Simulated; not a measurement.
# Te2W: distorted cells

The calculation used DFT PBE, scalar-relativistic, plane waves, PAW.

Plane waves to 420 eV, a k mesh through Γ of 9×9×2 on the computed 3-atom cell and Gaussian smearing (0.02 eV); no spin polarisation.

Reference cell:

```yaml
crystal:
  lattice:
    - [3.56060, 0.00000, 0.00000]
    - [-1.78030, 3.08357, 0.00000]
    - [0.00000, 0.00000, 17.38239]
  atoms:
    - { symbol: Te, position: [0.33333, 0.66667, 0.89683] }
    - { symbol: Te, position: [0.33333, 0.66667, 0.10317] }
    - { symbol: W, position: [0.00000, 0.00000, 0.00000] }
```

Each variant moves atoms of this cell by the vectors given, if any (Å), and then applies a symmetric strain (tensor components, Cartesian axes). The reference cell isn't relaxed at this level. Energies are per atom at zero smearing, counted from the lowest variant. Pressure is positive in compression.

1. no strain; moves: Te2 (0.000, 0.090, 0.000)
2. strain (xx yy zz yz xz xy, %) 5.31 5.31 -3.69 0.00 0.00 0.00; moves: Te1 (0.000, 0.000, 0.306); Te2 (0.000, 0.000, -0.306)
3. strain (xx yy zz yz xz xy, %) -1.26 -1.26 4.74 0.00 0.00 0.00; moves: Te1 (0.000, 0.000, -0.306); Te2 (0.000, 0.000, 0.306)
4. strain (xx yy zz yz xz xy, %) -4.18 -4.18 4.82 0.00 0.00 0.00; moves: Te1 (0.000, 0.000, -0.037); Te2 (0.000, 0.000, 0.037)

```csv
result,ΔE (meV/atom),P (GPa),largest force (eV/Å),gap on mesh (eV)
A,636.0,7.43,6.00,0
B,455.3,-5.77,3.15,0.45
C,41.4,0.71,0.59,1.14
D,0.0,0.54,0.70,1.02
```

Problem. Which variant gave which result?

Solution. A is 2, B is 3, C is 4, D is 1.

Spin-orbit coupling is left out, which matters for the bands of heavy elements. An odd mesh misses points on the zone edge, so a gap read on it can be too wide. Each cell of Te2W holds layers, and where no dispersion correction was added their binding is poorly described. The smearing is narrow for a metal on this mesh.

This form isn't the usual stable structure of the compound.

Run times: 4 timed runs behind this (PBE single point; inputs of 3 atoms) took 18 to 40 s of wall time each, on one thread (processor not recorded). Launch command: `dft run input.yaml --threads 1 --pin off --max-ram 1331MiB --backend cpu --events-out ev --progress --plain --runs-dir out`. The program was a development build.
